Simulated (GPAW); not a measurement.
**DyZn in GPAW: convergence with plane-wave cutoff (eV)**

Input of the first run (plane-wave cutoff (eV) 300); the others differ in this setting and in those tied to it:

File run.py:

```python
from ase.dft.bandgap import bandgap
from ase.io import read, write
from ase.units import GPa
from gpaw import GPAW, PW, setup_paths

setup_paths.insert(0, '.')

atoms = read('DyZn.xyz')
atoms.set_initial_magnetic_moments([5.0, 0.0])

calc = GPAW(mode=PW(300),
            xc='PBE',
            kpts={'size': (6, 6, 6), 'gamma': True},
            occupations={'name': 'fermi-dirac', 'width': 0.05},
            setups={'Dy': 'jth', 'Zn': 'jth'},
            nbands=-14,
            convergence={'density': 1e-05, 'energy': 1e-05},
            maxiter=100,
            txt='gpaw.txt')
atoms.calc = calc
energy = atoms.get_potential_energy()
forces = atoms.get_forces()
stress = atoms.get_stress()
calc.write('gs.gpw')
write('result.traj', atoms)
print(f'Energy: {energy:.6f} eV')
print('Forces (eV/A):')
print(forces.round(4))
print('Stress (GPa):', (stress / GPa).round(3))
print('Moments:', calc.get_magnetic_moments().round(3))
print('Fermi level:', round(calc.get_fermi_level(), 4), 'eV')
print(f'Gap: {bandgap(calc)[0]:.4f} eV, direct: {bandgap(calc, direct=True)[0]:.4f} eV')
```

The input DyZn.xyz:

```xyz
2
Lattice="3.5450065600 0.0000000000 0.0000000000 0.0000000000 3.5450065600 0.0000000000 0.0000000000 0.0000000000 3.5450065600" Properties=species:S:1:pos:R:3 pbc="T T T"
Dy     0.0000000000      0.0000000000      0.0000000000
Zn     1.7725032800      1.7725032800      1.7725032800
```

Potentials or basis: JTH PAW 2.0, PBE, pw.

Command:

```console
$ OMP_NUM_THREADS=1 python run.py
```

The cell comes from a database or a generator and needn't be the stable form of this composition.

Hardware: 1 thread of Arm Neoverse V2, with other jobs on the host.

```csv
plane-wave cutoff (eV),"energy less the tightest run, at zero smearing (meV/atom)",pressure (GPa),SCF cycles,CPU time (s),peak memory (GiB)
300,266.20,-15.22,20,27,0.16
350,43.64,0.28,23,31,0.16
400,32.20,1.58,23,46,0.17
500,16.14,1.18,23,46,0.19
600,3.99,1.50,22,69,0.2
700,2.25,1.63,21,81,0.22
800,1.46,1.59,22,89,0.23
1000,0.21,1.63,21,120,0.28
1200,0.00,1.62,22,170,0.32
```

Against the tightest run, the energy stays within 1 meV/atom from 1000 on; the pressure stays within 0.1 GPa from 700 on. The tightest run that finished is the yardstick and may itself not be fully converged.

Caveat, for the tightest run too: one-centre terms of the f shell are cut off; the magnetic or orbital state may not be the lowest; the program truncates these outside data sets; spin-orbit coupling is left out, which moves the levels of the heavy elements; without U or exact exchange the f levels are misplaced, which can close gaps and shift moments and volumes. The state reached can hang on the start; a lower one may exist.
